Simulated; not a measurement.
NiHO2 (Cm): U = 2 eV on Ni d

All numbers below come from DFT, LDA+U, all-electron LAPW, scalar-relativistic.

Command: `dft run input.yaml --threads 2 --pin off --max-ram 6144MiB --backend cpu --events-out ev --progress --plain --runs-dir out`

```yaml
crystal:
  lattice:
    - [2.675885, -1.426253, 0.0]
    - [2.675885, 1.426253, 0.0]
    - [-1.135468, 0.0, 4.404821]
  atoms:
    - { symbol: Ni, position: [0.997762, 0.997762, 0.002457], spin: 1.5 }
    - { symbol: H, position: [0.508207, 0.508207, 0.531842] }
    - { symbol: O, position: [0.598704, 0.598704, 0.774438] }
    - { symbol: O, position: [0.395327, 0.395327, 0.224513] }
magnetization:
  spin_polarized: true
kpoints:
  mp_grid: { grid: [10, 10, 6] }
scf:
  occupations: { method: fermi_dirac, width: 0.05 }
hamiltonian:
  xc: lda
  pseudopotentials: { kind: all_electron, lapw: { basis_error: 0.001 } }
  hubbard: { sites: [{ species: Ni, l: d, u_eff: 2 }] }
output:
  forces: true
  stress: true
  eigenvalues: true
  hubbard: { sites: [{ species: Ni, l: d }] }
  populations: true
```

Output:

```
Ni: projections on atomic orbitals take those of the free atom 1s2 2s2 2p6 3s2 3p6 3d8 4s2, of charge +0.00 (hamiltonian.pseudopotentials.projection_atoms)
H: projections on atomic orbitals take those of the free atom 1s1, of charge +0.00 (hamiltonian.pseudopotentials.projection_atoms)
O: projections on atomic orbitals take those of the free atom 1s2 2s2 2p4, of charge +0.00 (hamiltonian.pseudopotentials.projection_atoms)
LAPW: plane waves up to 13.247 Å⁻¹, error target 1.0e-3 eV per atom; small_component_spin mean_spin; H in spheres of 0.384 Å, 1 of its electrons in bands, Dirac shells []; O in spheres of 0.705 Å, 8 of its electrons in bands, Dirac shells []; Ni in spheres of 0.886 Å, 24 of its electrons in bands, Dirac shells [] (how accurate: hamiltonian.pseudopotentials.lapw.basis_error, Limitations)
Engine: dft
Pseudopotentials: kind: all_electron
Pseudopotential: Ni, LAPW, valence charge 24, lapw/all_electron/scalar/gaussian/Ni, Koelling and Harmon's equation, gaussian nucleus
Pseudopotential: H, LAPW, valence charge 1, lapw/all_electron/scalar/gaussian/H, Koelling and Harmon's equation, gaussian nucleus
Pseudopotential: O, LAPW, valence charge 8, lapw/all_electron/scalar/gaussian/O, Koelling and Harmon's equation, gaussian nucleus
Functional definition: SPW92
  exchange = slater_x
  correlation = pw_c
Crystal: 4 atoms, lattice volume = 33.622 Å³
Basis set: ecut = 668.5831866356654 eV, 1335 PW (Γ), FFT grids on a1−a2, a2, a3, exchange–correlation at level 2
Bands: 26, of which v1, the nominal top of the filled ones, is band 21 counted from 1 (20 counted from 0)
Symmetry: 2 space group operations
Space group: Cm (ITA 8), of the structure as read, at distance tolerance 3.2e-5 Å
Magnetic group: BNS 8.32 (UNI 39), of the structure as read, at distance tolerance 3.2e-5 Å
k-points: 172 of 600 (time reversal used)
Non-local potential: Ni, projectors of the file, none
Non-local potential: H, projectors of the file, none
Non-local potential: O, projectors of the file, none
Initial density: superposition of atomic densities (chi_scale 0.1, normalization cell, long waves kept (reshape's long-wave potential 0.18 eV rms))
Starting moments: Σ|m| = 1.5 μB on 1 of 4 sites
Initial wavefunctions: plane waves of lowest kinetic energy (no species holds an atomic orbital)
Functional: x = slater, c = lda
iter 1 solved again at ethr=9.77e-3 eV; its pass at ethr=1.00e-1 eV (dr2=4.00e0 eV) is discarded
SCF iter   1: F=—  HF=-45402.880422 eV  |F-HF|=—  |Δ(HF+E_count)|=         —  Δρ=6.72e-2 (↑6.72e-2 ↓5.25e-2)  dr2=4.00e0  dr2_m=1.45e-1  M=1.069 μB ∫|m|=1.117 μB  β_m=0.30  ethr=9.77e-3  ⟨swp⟩=2.0  Hψ=59799  notcnv=0
preconditioner: auto → Kerker (q_TF=auto, 2.820 Å⁻¹)  [metal: Δε(μ)=0.003 eV  Ē_g=14.879 eV  σ=0.050 eV  W_gap=0.01  n_scr=14 (ndim 8)  ℏωp=30.7 eV  f_vac=0.085  D(μ)=1.35/eV (n_scr^D=10)]
[...]
the basis was enlarged: its passes take 634.4 KiB over the memory plan, 2 of 2 planned eigensolver slots
[...]
SCF iter  15: F=—  HF=-45402.307567 eV  |F-HF|=—  |Δ(HF+E_count)|=   3.38e-6  Δρ=4.41e-5 (↑3.58e-5 ↓4.41e-5)  dr2=4.67e-6  dr2_m=2.68e-8  M=1.000 μB ∫|m|=1.020 μB  β_m=0.59  ethr=4.90e-8  ⟨swp⟩=2.0  Hψ=23668  notcnv=0
SCF iter  16: F=—  HF=-45402.307566 eV  |F-HF|=—  |Δ(HF+E_count)|=   7.73e-7  Δρ=1.71e-5 (↑1.38e-5 ↓1.71e-5)  dr2=7.13e-7  dr2_m=1.31e-8  M=1.000 μB ∫|m|=1.020 μB  β_m=0.79  ethr=1.14e-8  ⟨swp⟩=2.0  Hψ=23657  notcnv=0
[...]
  E_closure    = 0.000000  (closes the sum)
  E_atoms      = -45376.406938  (free atoms, spherical and without spin; not in F)
  Σ components = -45402.307566   (vs F -45402.307566, Δ=0.00e0)
  Basis errors (estimates in eV, not in F): energy 5.9e-4 per atom: plane waves 5.3e-4 (3.2e-4 summed), levels above the bands 6.6e-112, relativity 2.1e-8, radial functions 5.3e-5, core shells 8.2e-7; eigenvalues (radial functions only) 1.3e-5; not estimated: angular momenta, meshes, grids; target (lapw.basis_error) 1.0e-3; muffin-tin radii H 0.384 Å, O 0.705 Å, Ni 0.886 Å
--- Forces (eV/Å), atoms counted from 1 ---
  atom   1  Ni     0.01649564     0.00000000     0.02705600
  atom   2  H     -0.01907450     0.00000000    -0.15938907
  atom   3  O     -0.22647429     0.00000000     0.91737922
  atom   4  O      0.22904187     0.00000000    -0.78505982
  max |Σ_I F_I| component: 1.37e-5 eV/Å
--- Stress (GPa, compression-positive) ---
      -13.561527       0.000000       0.893245
        0.000000     -16.352853       0.000000
        0.893245       0.000000     -11.775871
  P = ⅓ Tr σ = -13.8968 GPa (-138.968 kbar)
--- Band table (eV; the first three rows and the last of 344) ---
  k-point 0 ↑: bands = ["-828.6905", "-828.6666", "-828.4702", "-494.4253", "-494.2056", "-95.6551", "-56.5582", "-56.5080", "-56.2398", "-12.2253", "-9.6053", "-1.2075", "1.9997", "2.3143", "4.5126", "4.8672", "5.1202", "5.6120", "5.7425", "6.1974", "8.0383", "9.0577", "12.5129", "16.7224", "20.6293", "22.8429"]
  k-point 1 ↑: bands = ["-828.6905", "-828.6666", "-828.4702", "-494.4253", "-494.2056", "-95.6551", "-56.5582", "-56.5080", "-56.2398", "-12.1150", "-9.8254", "-0.8057", "1.9858", "2.2900", "4.4233", "4.7565", "4.8660", "5.6855", "5.7908", "6.1678", "7.9997", "9.0070", "12.9412", "16.3320", "20.3178", "23.2213"]
  k-point 2 ↑: bands = ["-828.6905", "-828.6666", "-828.4702", "-494.4253", "-494.2056", "-95.6551", "-56.5582", "-56.5080", "-56.2398", "-11.8199", "-10.3231", "0.2145", "1.9570", "2.2433", "3.4497", "4.5908", "4.8648", "5.8356", "5.9039", "6.1606", "7.9174", "8.8996", "13.8189", "15.7295", "19.4889", "23.3180"]
  k-point 171 ↓: bands = ["-828.3480", "-828.3339", "-827.9062", "-494.3428", "-494.0998", "-94.6789", "-55.7736", "-55.7434", "-54.9759", "-11.0109", "-9.6793", "0.1501", "1.0731", "3.0460", "4.0154", "4.4920", "5.0955", "5.7901", "6.0226", "6.2910", "9.1597", "9.3633", "16.5004", "17.4763", "19.1564", "20.4980"]
Occupation matrices written to <dir>
--- Löwdin populations: 4 sites ---
  site symbol       q [e]    m [muB]
     0     Ni     26.7704     0.7727
     1      H      0.6400     0.0026
     2      O      8.7183     0.0943
     3      O      8.7197     0.1282
  spilling = 0.003368 (of n_electrons = 45.000000)
--- Occupation matrices: 1 shell (run DFT+U table (ortho-atomic); ε = 4.56e-3) ---
  Ni0 d_3D: site group Cs (m)
  Ni0 d_3D up     Tr n = 4.5245  λ = 0.563 0.976 0.994 0.995 0.997  [yz 0.66 A''(1.00) | xz 0.68 A'(1.00) | 3× z2 0.33 A'(0.67)]
  Ni0 d_3D dn     Tr n = 3.7543  λ = 0.341 0.444 0.989 0.989 0.991  [xz 0.61 A'(1.00) | yz 0.63 A''(1.00) | 3× z2 0.33 A'(0.67)]
  Tr n, λ and their labels are of the run-group-symmetrised matrices; stabiliser: 2 of 4 elements of G0×{1,Θ} (closed), max defect 1.1e-15 at τ = 9.7e-4
```

occupations.tsv:

```
# site	symbol	l	channel	k	occupation	cluster	real_ylm_label	real_ylm_weight	cubic_label	cubic_weight	pseudocubic_irrep	site_irrep	w_site_irrep	cell_site_irrep	w_cell_site_irrep
# projection_atom_Ni: 1s2 2s2 2p6 3s2 3p6 3d8 4s2
# projection_atom_H: 1s1
# projection_atom_O: 1s2 2s2 2p4
# site_irrep/w_site_irrep = the cluster's dominant irrep under the shell's site group (Mulliken, in the setting of the per-shell frame z, x; double-valued rows on a spinor block under rep=spin_orbital) and its weight, the cluster's purity; - without a site group
# cell_site_irrep/w_cell_site_irrep = the same under the site's group on the run's cell, the crystal's operations that keep its lattice, with its own per-shell comment where it differs; - as there, and where that group is no smaller or either group is refused
# basis = run DFT+U table (ortho-atomic)
# labels = run-group-symmetrised matrices
# epsilon = 0.0045614 provisional = false under_converged = false
# stabiliser = 2/4 closed max_defect = 1.0786e-15 tolerance = 0.00096762
# site 0 Ni l=2_3D: orbit=0, site group Cs (m), |G|=2, z=[0.000000, -1.000000, 0.000000], x=[1.000000, 0.000000, 0.000000], rep=spin
0	Ni	2_3D	up	0	0.563277	0	yz	0.6644	yz	0.6644	-	A''	1.0000	-	-
0	Ni	2_3D	up	1	0.975593	1	xz	0.6811	xz	0.6811	-	A'	1.0000	-	-
0	Ni	2_3D	up	2	0.993659	2	z2	0.3255	z2	0.3255	-	A'	0.6667	-	-
0	Ni	2_3D	up	3	0.995131	2	z2	0.3255	z2	0.3255	-	A'	0.6667	-	-
0	Ni	2_3D	up	4	0.996864	2	z2	0.3255	z2	0.3255	-	A'	0.6667	-	-
# Tr n = 4.524524
0	Ni	2_3D	dn	0	0.340868	0	xz	0.6148	xz	0.6148	-	A'	1.0000	-	-
0	Ni	2_3D	dn	1	0.444265	1	yz	0.6280	yz	0.6280	-	A''	1.0000	-	-
0	Ni	2_3D	dn	2	0.988533	2	z2	0.3330	z2	0.3330	-	A'	0.6667	-	-
0	Ni	2_3D	dn	3	0.989326	2	z2	0.3330	z2	0.3330	-	A'	0.6667	-	-
0	Ni	2_3D	dn	4	0.991272	2	z2	0.3330	z2	0.3330	-	A'	0.6667	-	-
# Tr n = 3.754264
```

populations.tsv:

```
# site	symbol	l	j	q_up	q_dn
# orbitals = lowdin
# n_electrons = 45.000000
# spilling = 0.003368
# projection_atom_Ni: 1s2 2s2 2p6 3s2 3p6 3d8 4s2
# projection_atom_H: 1s1
# projection_atom_O: 1s2 2s2 2p4
0	Ni	0_1S	-	0.999996	0.999995
0	Ni	0_2S	-	0.999806	0.999807
0	Ni	0_3S	-	0.995270	0.995365
0	Ni	0_4S	-	0.252444	0.250058
0	Ni	1_2P	-	2.999994	2.999995
0	Ni	1_3P	-	2.999492	2.999387
0	Ni	2_3D	-	4.524524	3.754264
1	H	0_1S	-	0.321319	0.318686
2	O	0_1S	-	0.999179	0.999139
2	O	0_2S	-	0.880142	0.863946
2	O	1_2P	-	2.527013	2.448926
3	O	0_1S	-	0.999508	0.999470
3	O	0_2S	-	0.915916	0.901542
3	O	1_2P	-	2.508513	2.394751
```

Site moments (μB): Ni1 0.78, H2 0.00, O3 0.07, O4 0.09. Cell moment 1.00 μB.

The magnetic group in the log treats spin as a scalar label, without spin–orbit coupling.

These are results for the start and cell typed. The real compound can order otherwise, in a larger cell, or not at all, since semilocal functionals without spin fluctuations often overstate magnetism; near a collapse of the moment, mesh and smearing move it by tens of per cent.

It took 4.5 min on 2 threads of Arm Neoverse V2, on a shared host, peak memory 1.5 GiB.
